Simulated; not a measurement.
Crystal: BaCoSO.

```
Ba Co S O
1.0
     2.01771   -6.45690    0.00000
     2.01771    6.45690    0.00000
     0.00000    0.00000    6.17954
Ba Co S O
2 2 2 2
Cartesian
  2.0177 1.4673 4.6347
  2.0177 -1.4673 1.5449
  2.0177 5.2383 4.6347
  2.0177 -5.2383 1.5449
  2.0177 -2.4592 4.6347
  2.0177 2.4592 1.5449
  0.0000 0.0000 0.0000
  0.0000 0.0000 3.0898
```

The cell is a database's computed one.

Alike in all runs: program unnamed; functional PBEsol; potentials or basis built-in PAW; cutoff 420 eV (not typed: the program's choice for these potentials); k mesh 7 × 7 × 5; occupations fermi-dirac, width 0.05 eV.

Starts and where they ended:

| start | free energy over the lowest (meV/atom) | net moment (μB) | site or absolute moments (μB) | gap |
| --- | --- | --- | --- | --- |
| no spin polarisation | 118.1 | - | - | none (metal or under the smearing width) |
| collinear spin, ferromagnetic start of up to 2 μB | 8.2 | 6.00 | Ba -0.00; Co +2.22; S +0.16; O +0.30 | none (metal or under the smearing width) |
| collinear spin, ferrimagnetic start of up to 2 μB | 0.0 | 0.00 | Ba +0.00, -0.00; Co +2.01, -2.01; S +0.11, -0.11; O +0.00 | none (metal or under the smearing width) |
| collinear spin, antiferromagnetic start of up to 2 μB | 0.0 | 0.00 | Ba +0.00, -0.00; Co +2.01, -2.01; S +0.11, -0.11; O +0.00 | none (metal or under the smearing width) |
| collinear spin, random start of up to 2.04 μB | 0.0 | 0.00 | Ba +0.00, -0.00; Co +2.01, -2.01; S +0.11, -0.11; O -0.00 | none (metal or under the smearing width) |
| collinear spin, ferromagnetic start of up to 3.5 μB | 8.2 | 6.00 | Ba -0.00; Co +2.22; S +0.16; O +0.30 | none (metal or under the smearing width) |

The spin-polarised runs without a constraint all converged, yet they end up to 8 meV/atom apart: a converged run can sit in a state that isn't the lowest. Allowing spin polarisation gains 118 meV/atom. A still lower state may exist.

Caveats: semilocal functionals often make such compounds metallic where correlation or magnetic order opens a gap, which also shifts bond lengths; the magnetic or orbital state may not be the lowest (some runs); the starting moments weren't kept (some runs); forces of over 1 eV/Å show positions far from the minimum, so gaps and moduli don't describe the material at rest (some runs).

Timing: 6 timed runs behind this (PBEsol single point; inputs of 8 atoms) took 9.3 to 81 s of wall time each (median 45 s), on 4 threads of Arm Neoverse V1. Launch command: `dft run input.yaml --threads 4 --pin off --max-ram 11264MiB --backend cpu --events-out ev --progress --plain --runs-dir out`. The hosts were shared, and the program was a development build.
